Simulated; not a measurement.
# ZrRu: a single-point run

The task is a single-point run on ZrRu. The structure is shown as the input types it.

Method: DFT, LDA, PAW with the program's default frozen-core files, scalar-relativistic.

### 1 The system as given

The structure is cubic, space group Pm-3m (No. 221). The conventional cell has a = 3.253 Å, b = 3.253 Å, c = 3.253 Å, α = 90.00°, β = 90.00°, γ = 90.00°. Zr (site symmetry m-3m) has 8 Ru at 2.82 Å as nearest neighbours. Ru (site symmetry m-3m) is surrounded by 8 Zr at 2.82 Å.

Coordinates:

```cif
data_structure
_symmetry_space_group_name_H-M 'Pm-3m'
_symmetry_Int_Tables_number 221
_cell_length_a 3.2530
_cell_length_b 3.2530
_cell_length_c 3.2530
_cell_angle_alpha 90.000
_cell_angle_beta 90.000
_cell_angle_gamma 90.000
_cell_volume 34.42
loop_
_atom_site_label
_atom_site_type_symbol
_atom_site_symmetry_multiplicity
_atom_site_Wyckoff_symbol
_atom_site_fract_x
_atom_site_fract_y
_atom_site_fract_z
_atom_site_occupancy
Zr1 Zr 1 b 0.50000 0.50000 0.50000 1
Ru1 Ru 1 a 0.00000 0.00000 0.00000 1
```

### 2 The run

The input, input.yaml:

```yaml
crystal:
  lattice:
    - [3.253, 0.0, 0.0]
    - [0.0, 3.253, 0.0]
    - [0.0, 0.0, 3.253]
  atoms:
    - { symbol: Zr, position: [0.5, 0.5, 0.5] }
    - { symbol: Ru, position: [0.0, 0.0, 0.0] }
kpoints:
  mp_grid: { grid: [9, 9, 9] }
scf:
  occupations: { method: fermi_dirac, width: 0.05 }
  max_iter: 80
hamiltonian:
  xc: lda
  pseudopotentials: { kind: paw }
output:
  forces: true
  stress: true
  eigenvalues: true
  efg: { contact_densities: true }
  populations: true
basis:
  ecutrho_ratio: 2
```

On the command line:

```
> dft run input.yaml --threads 1 --pin off --max-ram 2048MiB --backend cpu --events-out ev --progress --plain --runs-dir out
```

Q: Will this input give a usable result? If not, why, and what should change?

The program finished normally, with warnings (cutoff below recommended, gradients without spin orbit). Its log warns: «basis.ecutrho_ratio = 2 (ecutrho = 840 eV) is below the records' recommended 1680 eV»

Look at the input: basis.ecutrho_ratio is 2. What could go wrong: density grid too coarse. It still converged here, which does not make the setting sound.

The test: delete basis.ecutrho_ratio (the default then holds).

Of two timed runs behind this (inputs of 2 atoms), the shorter needed 3.3 s of wall time and the longer 4 s, on one thread of Arm Neoverse V1. The hosts were shared, and the program was a development build.
